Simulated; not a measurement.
# Symmetry broken, then relaxed in LiAlO2

Level of theory: DFT r2SCAN, scalar-relativistic, plane waves, PAW. Cutoff 500 eV, Γ-centred 9×9×9 k-points, Gaussian smearing of 0.05 eV. No spin polarisation. Energies are free energies at this smearing, counted from the undisturbed cell; pressure is positive in compression.

Reference structure (relaxed at this level; it needn't be the usual structure):

```
Li Al O
1.0
     1.39836    0.80735    4.72056
    -1.39836    0.80735    4.72056
     0.00000   -1.61469    4.72056
Li Al O
1 1 2
Direct
  0.00000 0.00000 0.00000
  0.50000 0.50000 0.50000
  0.23845 0.23845 0.23845
  0.76155 0.76155 0.76155
```

The atoms are displaced (Å, in the unstrained cell):

| atom | ux | uy | uz |
| --- | --- | --- | --- |
| Li1 | 0.257 | 0.475 | 0.261 |
| Al2 | -0.086 | -0.158 | -0.087 |
| O3 | -0.086 | -0.158 | -0.087 |
| O4 | -0.086 | -0.158 | -0.087 |

Cell and atoms are then relaxed.

Task: Does the relaxation return to the undisturbed structure?

Result: Yes (up to a choice of domain or origin): same space group and volume, and an energy 0.0 meV/atom from it. The disturbance itself cost 360.2 meV/atom. The final space group reads R-3m (tolerance 0.05 Å) and the volume changes by 0.01 %.

Final structure:

```
Li Al O
1.0
     1.39843    0.80737    4.72067
    -1.39842    0.80737    4.72067
     0.00000   -1.61478    4.72067
Li Al O
1 1 2
Direct
  0.00004 0.99999 0.99997
  0.49999 0.50000 0.50001
  0.23844 0.23846 0.23846
  0.76153 0.76155 0.76156
```

The relaxation, step by step (energy from the first step; small jumps at an unchanged geometry come where the plane waves are selected anew for the new cell):

| step | ΔE (meV/atom) | largest force component (eV/Å) | pressure (GPa) |
| --- | --- | --- | --- |
| 1 | 0.0 | 5.831 | 16.98 |
| 2 | -186.5 | 3.037 | 9.82 |
| 3 | -304.3 | 1.107 | 2.32 |
| 4 | -343.1 | 0.601 | 0.61 |
| 5 | -360.1 | 0.085 | -0.12 |
| 6 | -360.2 | 0.006 | -0.11 |
| 7 | -360.2 | 0.001 | -0.01 |
| 8 | -360.2 | 0.000 | -0.02 |

Frames along the relaxation (Å, eV/Å):

```xyz
4
Lattice="1.398 0.807 4.721 -1.398 0.807 4.721 0.000 -1.615 4.721" Properties=species:S:1:pos:R:3:forces:R:3 pbc="T T T" step=1
Li    0.257    0.475    0.261   -4.055   -1.312   -5.831
Al   -0.086   -0.158    6.994   -0.063    0.378    3.380
O    -0.086   -0.158    3.290    0.016    0.055   -0.896
O    -0.086   -0.158   10.698    4.101    0.879    3.347
4
Lattice="1.406 0.791 4.724 -1.383 0.792 4.717 0.012 -1.648 4.732" Properties=species:S:1:pos:R:3:forces:R:3 pbc="T T T" step=2
Li    0.231    0.430    0.173   -2.117   -0.925   -3.037
Al   -0.060   -0.175    7.052    0.008    0.249    1.208
O    -0.075   -0.144    3.302    0.000    0.048   -0.128
O    -0.044   -0.207   10.732    2.110    0.628    1.957
4
Lattice="1.409 0.798 4.782 -1.378 0.787 4.775 0.006 -1.649 4.790" Properties=species:S:1:pos:R:3:forces:R:3 pbc="T T T" step=3
Li    0.215    0.248    0.094   -0.836   -0.551   -1.107
Al   -0.052   -0.114    7.162    0.050    0.091    0.236
O    -0.069   -0.088    3.364    0.010    0.056    0.153
O    -0.038   -0.142   10.900    0.776    0.404    0.718
4
Lattice="1.386 0.793 4.664 -1.406 0.786 4.672 -0.016 -1.645 4.679" Properties=species:S:1:pos:R:3:forces:R:3 pbc="T T T" step=4
Li    0.135    0.067    0.052   -0.429   -0.223   -0.480
Al   -0.059   -0.055    7.003    0.002    0.017    0.100
O    -0.044   -0.033    3.336    0.016    0.044   -0.221
O    -0.087   -0.078   10.632    0.411    0.161    0.601
4
Lattice="1.402 0.810 4.724 -1.397 0.810 4.723 0.003 -1.616 4.723" Properties=species:S:1:pos:R:3:forces:R:3 pbc="T T T" step=5
Li    0.008    0.004    0.001   -0.015   -0.008   -0.005
Al    0.001    0.000    7.085    0.001    0.011    0.002
O    -0.002    0.000    3.374    0.013   -0.006    0.085
O     0.005    0.002   10.794    0.001    0.004   -0.082
4
Lattice="1.398 0.807 4.722 -1.399 0.807 4.722 0.000 -1.615 4.722" Properties=species:S:1:pos:R:3:forces:R:3 pbc="T T T" step=6
Li    0.000    0.000    0.000    0.000    0.000    0.000
Al    0.000   -0.001    7.083    0.000    0.002    0.000
O     0.000    0.000    3.378    0.001   -0.001   -0.005
O     0.000   -0.001   10.789    0.000    0.000    0.006
4
Lattice="1.398 0.807 4.721 -1.398 0.807 4.721 0.000 -1.615 4.721" Properties=species:S:1:pos:R:3:forces:R:3 pbc="T T T" step=7
Li    0.000    0.000    0.000    0.000    0.000    0.000
Al    0.000    0.000    7.081    0.000    0.000    0.000
O     0.000    0.000    3.377    0.000    0.000   -0.001
O     0.000    0.000   10.785    0.000    0.000    0.001
4
Lattice="1.398 0.807 4.721 -1.398 0.807 4.721 0.000 -1.615 4.721" Properties=species:S:1:pos:R:3:forces:R:3 pbc="T T T" step=8
Li    0.000    0.000    0.000    0.000    0.000    0.000
Al    0.000    0.000    7.081    0.000    0.000    0.000
O     0.000    0.000    3.377    0.000    0.000    0.000
O     0.000    0.000   10.785    0.000    0.000    0.000
```

Cost: 3 runs of about 10 core-minutes in all, on Arm Neoverse N1 (shared hosts).